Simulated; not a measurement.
## MnPt: a scan of SCF settings

We look at MnPt: a measured crystal structure (space group P4/mmm), with 2 atoms per cell. Source: COD entry 1522760; it may be a high-temperature, high-pressure or metastable form.

```xyz
2
Lattice="2.8270 0.0000 0.0000 0.0000 2.8270 0.0000 0.0000 0.0000 3.6690" Properties=species:S:1:pos:R:3 pbc="T T T"
Mn    0.0000    0.0000    0.0000
Pt    1.4135    1.4135    1.8345
```

Site labels below count the atoms in this order, from 1.

Level of theory: DFT, PBE, PAW, plane waves, scalar-relativistic.

```
Plane-wave cutoff : 420 eV
k-point mesh      : 10×10×8 (Γ-centred)
Occupations       : Fermi–Dirac smearing, 0.1 eV
Spin              : collinear, starting moments Mn1 4.50 μB
```

Moments by site are taken inside atomic spheres; the rest lies between them.

The starting density is a sum of atomic densities. β is the mixing step of the charge; the magnetisation has a step of its own, which the program sets unless it is named.

With one magnetic atom in the cell its copies can only be parallel; orders in a larger cell may lie lower. Only one magnetic start was run, with no search, so the state need not be the lowest.

The run was started with:
```sh
dft run input.yaml --threads 2 --pin off --max-ram 5120MiB --backend cpu --events-out ev --progress --plain --runs-dir out
```

Machine: 2 threads of Intel(R) Xeon(R) Platinum 8175M CPU @ 2.50GHz (Skylake/Cascade Lake), with other jobs on the host.

Each row changes the named settings. The search for lower states is off throughout, and rows that name a mixer don't switch to direct minimisation unless they say so. “A, then B” is a new run with the settings A changed by B. Counts include iterations that the program adds to test a close or to solve more bands, and some failed runs stop two short of their limit.

| settings | iteration limit | outcome | wall time (s) | result against the default run |
| --- | --- | --- | --- | --- |
| default SCF settings | default | converged in 11 iterations | 7 | reference |
| Methfessel–Paxton smearing, width 0.3 eV | 60 | converged in 11 iterations | 5.2 | free energy shifted by +11.8 meV/atom, zero-width estimate shifted by -0.3 meV/atom, pressure 4.1 GPa against 3.8 |
| linear mixing, β 0.2, Kerker | 60 | converged in 48 iterations | 13 | the same free energy |
| Gaussian smearing, width 1.2 eV | 60 | converged in 15 iterations | 7.9 | free energy shifted by -332 meV/atom, zero-width estimate shifted by +75.6 meV/atom, so these numbers say nothing of the material, pressure -2.2 GPa against 3.8, moments Mn1 2.79 μB against Mn1 3.70, Pt2 0.36 |
| density-residual threshold 1e-2 eV | default | converged in 7 iterations | 4.8 | a free energy 0.1 meV/atom higher, the program's other tests kept it going past the loose threshold, pressure 3.9 GPa against 3.8 |
| cutoff 350 eV | 60 | converged in 11 iterations | 4 | free energy shifted by +8.1 meV/atom |
| linear mixing, β 0.4, Kerker | 60 | converged in 24 iterations | 8.3 | the same free energy |
| Anderson, β 1.5, history 8 | 60 | input refused | 0.04 | invalid value for `scf.mixing.beta`: must be finite and in (0, 1]; got 1.5 |
| Anderson, β 1.5, history 8, then β lowered to 0.375 | 60 | converged in 14 iterations | 7.1 | the same free energy |
| Broyden, β 0.4, magnetisation mixing 0.4 | 60 | converged in 11 iterations | 6.9 | the same free energy |
| MSR1 mixing, preconditioner LDOS | 60 | converged in 12 iterations | 7 | the same free energy |

With the default settings (MSR1 mixing, preconditioner none) the run converges, spin-polarised, site moments Mn1 3.70, Pt2 0.36 μB, total 4.14 μB per cell, no gap on the k-mesh. At the default threshold and band count the same state takes 11 iterations at best (“default SCF settings”) and 48 at worst (“linear mixing, β 0.2, Kerker”). 1 of 11 runs gave no result.
